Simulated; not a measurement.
Runs of the program on InTe. Symmetry: Fm-3m, No. 225, cubic system. The conventional cell has a = 6.160 Å, b = 6.160 Å, c = 6.160 Å, α = 90.00°, β = 90.00°, γ = 90.00°. Te (site symmetry m-3m) has 6 In at 3.08 Å as nearest neighbours. In (site symmetry m-3m) has 6 Te at 3.08 Å as nearest neighbours.

```csv
task,level,potentials or basis,spin,cell,k mesh,cutoff (eV),smearing,gap on the mesh (eV),pressure (GPa)
single point,PBE,"all-electron LAPW, scalar-relativistic",off,as given,8 × 8 × 8,199,gaussian 0.029 eV,none,3.0
relaxation of cell and atoms,BLYP+D4,"all-electron LAPW, scalar-relativistic",off,relaxed,8 × 8 × 8,-,fermi-dirac 0.05 eV,-,0.0
band structure,revPBE,"all-electron LAPW, scalar-relativistic",off,as given,8 × 8 × 8,199,fermi-dirac 0.05 eV,-,(a)
single point,PBE,"all-electron LAPW, scalar-relativistic",off,as given,8 × 8 × 8,199,gaussian 0.017 eV,none,3.0
band structure,PBEsol,"all-electron LAPW, relativistic spinors","SOC, no magnetisation",as given,6 × 6 × 6,199,fermi-dirac 0.05 eV,-,0.1
single point,PBE,"all-electron LAPW, scalar-relativistic",off,as given,8 × 8 × 8,199,gaussian 0.027 eV,none,3.0
```

Alike in all rows: basis error allowed 0.001 eV/atom.

**Question.** Fill in the values left out.

**Answer.** (a) 4.2.

Caveats: spin-orbit coupling is left out, which moves the levels of the heavy elements (some runs); the k mesh is thin for a metal, which can move the energy by tens of meV per atom (some runs).

A k mesh can miss the band edges, and rows without SOC leave out spin-orbit coupling on In, Te.

A gap of «none» marks a metal or a gap under the smearing width.

Wall times with 2 atoms in the input: PBE single point (3 runs), 7.2 to 7.7 s each; revPBE band structure, 13 s; BLYP+D4 cell relaxation, 21 s; PBEsol band structure with spin-orbit coupling, 78 s. They ran on one thread of Arm Neoverse V2. Launch command: `dft run input.yaml --threads 1 --pin off --max-ram 3072MiB --backend cpu --events-out ev --progress --plain --runs-dir out`. Each time covers all that its run computed. The hosts were shared, so the times are rough. The program was a development build.
